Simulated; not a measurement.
## Bands of GdTiSi

```
Gd Ti Si
1.0
     4.04600    0.00000    0.00000
     0.00000    4.04600    0.00000
     0.00000    0.00000    7.64000
Gd Ti Si
2 2 2
Direct
  0.50000 0.00000 0.65100
  0.00000 0.50000 0.34900
  0.00000 0.00000 0.00000
  0.50000 0.50000 0.00000
  0.50000 0.00000 0.24400
  0.00000 0.50000 0.75600
```

Atoms are numbered in the order listed.

Conventional cell: a = 4.046 Å, b = 4.046 Å, c = 7.640 Å, α = 90.00°, β = 90.00°, γ = 90.00°. Around Gd (atom 1) lie 5 Si at 2.97 to 3.11 Å and 4 Ti at 3.35 Å. Around Ti (atom 3) lie 4 Si at 2.75 Å and 4 Ti at 2.86 Å. Si (atom 5) has 4 Ti at 2.75 Å and 5 Gd at 2.97 to 3.11 Å as nearest neighbours.

The cell is COD entry 1521559, as deposited and not checked against the literature; nothing was relaxed.

Semilocal functionals without a Hubbard term describe localised f shells poorly; where the shell is localised, the real material differs.

Other magnetic orders may lie lower; this is the state that the run reached.

Spin–orbit coupling is left out, though it moves levels of the heavy atoms by tenths of an eV or more.

These are results of an electronic-structure code, DFT, PBE, all-electron LAPW, scalar-relativistic, not measurements.

The runs use a Γ-centred 8×8×4 k mesh, Fermi–Dirac smearing of 0.05 eV, basis error target 1 meV/atom, spin-polarised from start moments Gd1 7, Gd2 7 μB, ending with a cell moment of 13.89 μB.

Points in fractions of the reciprocal vectors of this cell: Γ (0, 0, 0), X (0, 0.5, 0), M (0.5, 0.5, 0), Z (0, 0, 0.5), R (0, 0.5, 0.5), A (0.5, 0.5, 0.5). The path joins them by straight lines in the order Γ–X–M–Γ–Z–R–A–Z–X; legs that retrace an earlier one aren't tabulated. Energies are in eV from the Fermi level.

Task: Metal or insulator at this level of theory?

Result: No gap opens: metallic or semimetallic.

Task: Tabulate bands 61 to 68 of the spin-up channel, counted from the lowest band of the run, along the path.

Result: 
```csv
k (1/Å),point,band 61,band 62,band 63,band 64,band 65,band 66,band 67,band 68
0.00,Γ,-1.38,-1.00,-0.32,0.03,0.13,0.13,0.58,1.45
0.19,,-1.51,-1.01,-0.24,-0.03,0.11,0.19,0.68,1.17
0.39,,-1.57,-0.94,-0.55,-0.01,0.06,0.26,0.68,1.01
0.58,,-1.59,-1.11,-0.70,-0.22,0.11,0.33,0.48,0.95
0.78,X,-1.46,-1.46,-0.48,-0.48,0.24,0.24,0.70,0.70
0.97,,-1.41,-1.41,-0.51,-0.51,0.02,0.02,0.76,0.76
1.16,,-1.42,-1.42,-0.50,-0.50,-0.33,-0.33,0.67,0.67
1.36,,-1.58,-1.58,-0.49,-0.49,-0.40,-0.40,0.46,0.46
1.55,M,-1.75,-1.75,-0.46,-0.46,-0.37,-0.37,0.37,0.37
1.83,,-1.76,-1.47,-0.53,-0.48,-0.45,-0.32,0.43,0.67
2.10,,-1.73,-1.69,-0.63,-0.43,-0.33,0.26,0.49,1.40
2.38,,-1.59,-1.11,-0.41,-0.22,0.09,0.14,0.84,1.17
2.65,Γ,-1.38,-1.00,-0.32,0.03,0.13,0.13,0.58,1.45
2.75,,-1.35,-0.93,-0.32,0.09,0.09,0.13,0.45,1.49
2.86,,-1.24,-0.73,-0.31,0.00,0.00,0.16,0.29,1.58
2.96,,-1.11,-0.50,-0.30,-0.13,-0.09,-0.09,0.37,1.72
3.06,Z,-1.03,-0.39,-0.30,-0.27,-0.13,-0.13,0.38,1.83
3.26,,-1.09,-0.84,-0.40,-0.35,-0.26,0.31,0.71,1.42
3.45,,-1.29,-0.88,-0.69,-0.33,-0.13,0.41,0.98,1.44
3.64,,-1.35,-1.25,-0.66,-0.39,0.13,0.79,1.01,1.12
3.84,R,-1.40,-1.40,-0.55,-0.55,0.58,0.58,1.05,1.05
4.03,,-1.44,-1.44,-0.53,-0.53,0.29,0.29,1.05,1.05
4.23,,-1.58,-1.58,-0.44,-0.44,-0.18,-0.18,0.60,0.60
4.42,,-1.63,-1.63,-0.50,-0.50,-0.34,-0.34,0.30,0.30
4.62,A,-1.54,-1.54,-0.58,-0.58,-0.37,-0.37,0.25,0.25
4.89,,-1.66,-1.59,-0.43,-0.35,-0.35,-0.21,0.11,0.53
5.16,,-1.66,-1.45,-0.39,-0.34,-0.33,0.12,0.62,1.20
5.44,,-1.36,-0.83,-0.70,-0.24,-0.22,0.16,1.03,1.36
5.71,Z,-1.03,-0.39,-0.30,-0.27,-0.13,-0.13,0.38,1.83
5.93,,-1.23,-0.67,-0.42,-0.34,-0.25,0.31,0.73,1.35
6.15,,-1.46,-0.69,-0.68,-0.33,-0.06,0.36,0.89,1.18
6.37,,-1.57,-1.11,-0.67,-0.34,0.30,0.32,0.54,0.88
6.59,X,-1.46,-1.46,-0.48,-0.48,0.24,0.24,0.70,0.70
```

Run time: the run behind this (6 atoms in its input) took 4.4 min on 2 threads (processor not recorded). The program was a development build.
